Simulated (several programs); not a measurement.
AlP (F-43m) from semi-empirical methods to plane-wave DFT

Measured values to be reproduced:
- band gap: 2.45 eV (indirect gap; 300 K; a printed reference work on III-V semiconductor lattice parameters and band gaps)
- volume: 20.39 Å³ an atom (from the lattice constants; cubic lattice constant; 300 K; a printed reference work on Raman scattering and phonons in semiconductors)

A 2-atom cell of AlP started from a crystallographic database, relaxed with r2SCAN in the unnamed code, was computed with several methods. Space group F-43m (No. 216), cubic; a = 5.479 Å in the conventional setting, 20.55 Å³ an atom. Al has 4 P at 2.37 Å; P has 4 Al at 2.37 Å. Spin-unpolarised throughout.

```yaml
crystal:
  lattice:
    - [0.00000, 2.73926, 2.73926]
    - [2.73926, 0.00000, 2.73926]
    - [2.73926, 2.73926, 0.00000]
  atoms:
    - { symbol: Al, position: [0.00000, 0.00000, 0.00000] }
    - { symbol: P, position: [0.25000, 0.25000, 0.25000] }
```

Gaps and times are for a single point on this cell; volume and bulk modulus come from each method's own relaxation or energy curve at fixed shape. Times are rough, from shared hosts (Arm Neoverse V1; Arm Neoverse V2). A dagger marks a closed or tiny gap in a crystal that DFT finds insulating: a failure of the method or a wrong SCF state. PM6 (MOPAC), PM7 (MOPAC), GFN1-xTB (tblite), GFN2-xTB (tblite) treat a cluster of cells at its zone centre, which samples few k points: where these miss a band edge, the gap comes out too large for that reason alone. Gaps from k meshes are read at a limited set of points (mesh, symmetry points, PBE's band edges), so each method's own least gap may be somewhat smaller. xTB and the PM methods were fitted mostly to molecules, and can miss a solid's gap by electronvolts. Minimal bases can be far off for gaps. Times of the plane-wave ladder aren't listed, since it ran on unlike processors and cards. GLLB-SC's gap includes the derivative discontinuity. G0W0 is at finite bands, cutoff and mesh. d marks a direct gap, i an indirect one (no mark: not told apart), a dash a value that wasn't computed or didn't pass its checks.

```tsv
method	kind	gap (eV)	own volume (Å³/atom)	bulk modulus (GPa)	atoms computed	processor time
PBEsol	semilocal	–	20.46	–	2	–
light PBE (260 eV and a coarse mesh)	light plane-wave	1.59 i	–	–	2	0.57 s
PBE	semilocal	1.60 i	20.87	83	2	–
LDA	semilocal	1.47 i	20.06	–	2	–
r2SCAN	semilocal	1.93 i	20.55	91	2	–
PBE/single zeta (GPAW)	small basis	2.90 d	–	–	2	–
GFN2-xTB (tblite)	tight binding	2.50	21.06	77	cluster	–
PBE/SZV (CP2K)	small basis	3.57 d	21.85	80	2	–
GFN1-xTB (tblite)	tight binding	0.50†	–	–	cluster	–
GLLB-SC (GPAW)	model potential	2.79	–	–	2	–
PBE/DZVP (CP2K)	small basis	1.63 i	20.92	82	2	–
PM7 (MOPAC)	semi-empirical	2.18	20.61	179	cluster	–
PM6 (MOPAC)	semi-empirical	7.86	–	–	cluster	–
G0W0@PBE (260 eV screening cutoff)	many-body	2.41	–	–	2	–
G0W0@r2SCAN (180 eV screening cutoff)	many-body	2.57	–	–	2	–
G0W0@LDA (140 eV screening cutoff)	many-body	2.27	–	–	2	–
G0W0@HSE06 (180 eV screening cutoff)	many-body	2.71	–	–	2	–
G0W0@PBE0 (180 eV screening cutoff)	many-body	2.89	–	–	2	–
PBE0	hybrid	2.96 i	–	–	2	–
HSE06	hybrid	2.28 i	20.53	–	2	–
DDH-PBE0	hybrid	2.26 i	–	–	2	–
Hartree-Fock	exact exchange	7.84 i	–	–	2	–
r2SCAN0	hybrid	3.15 i	–	–	2	–
```

Against HSE06 (2.28 eV) and with closed or daggered gaps left aside, the nearest gap at the points sampled is that of G0W0@LDA (140 eV screening cutoff) (-0.01 eV) and the farthest that of PM6 (MOPAC) (+5.58 eV). HSE06 is only a yardstick of convenience, and nearness to it can be luck.

Volumes against r2SCAN's: PBEsol -0.4 %, PBE +1.6 %, LDA -2.4 %, GFN2-xTB (tblite) +2.5 %, PBE/SZV (CP2K) +6.3 %, PBE/DZVP (CP2K) +1.8 %, PM7 (MOPAC) +0.2 %, HSE06 -0.1 %.

Comparison with experiment:
- Band gap, measured 2.45 eV: light PBE (260 eV and a coarse mesh) -0.86 eV, PBE -0.85 eV, LDA -0.98 eV, r2SCAN -0.52 eV, PBE/single zeta (GPAW) +0.45 eV, GFN2-xTB (tblite) +0.05 eV, PBE/SZV (CP2K) +1.12 eV, GFN1-xTB (tblite) -1.95 eV, GLLB-SC (GPAW) +0.34 eV, PBE/DZVP (CP2K) -0.82 eV, PM7 (MOPAC) -0.27 eV, PM6 (MOPAC) +5.41 eV, G0W0@PBE (260 eV screening cutoff) -0.04 eV, G0W0@r2SCAN (180 eV screening cutoff) +0.12 eV, G0W0@LDA (140 eV screening cutoff) -0.18 eV, G0W0@HSE06 (180 eV screening cutoff) +0.26 eV, G0W0@PBE0 (180 eV screening cutoff) +0.44 eV, PBE0 +0.51 eV, HSE06 -0.17 eV, DDH-PBE0 -0.19 eV, Hartree-Fock +5.39 eV, r2SCAN0 +0.70 eV.
- Volume, measured 20.39 Å³ an atom: PBEsol +0.4 %, PBE +2.4 %, LDA -1.6 %, r2SCAN +0.8 %, GFN2-xTB (tblite) +3.3 %, PBE/SZV (CP2K) +7.2 %, PBE/DZVP (CP2K) +2.6 %, PM7 (MOPAC) +1.1 %, HSE06 +0.7 %.
The calculations are for a static lattice; samples hold vibrations, temperature and, in optical gaps, excitons. A measured value is shown where most reports agree with it, and only for the quantities listed.
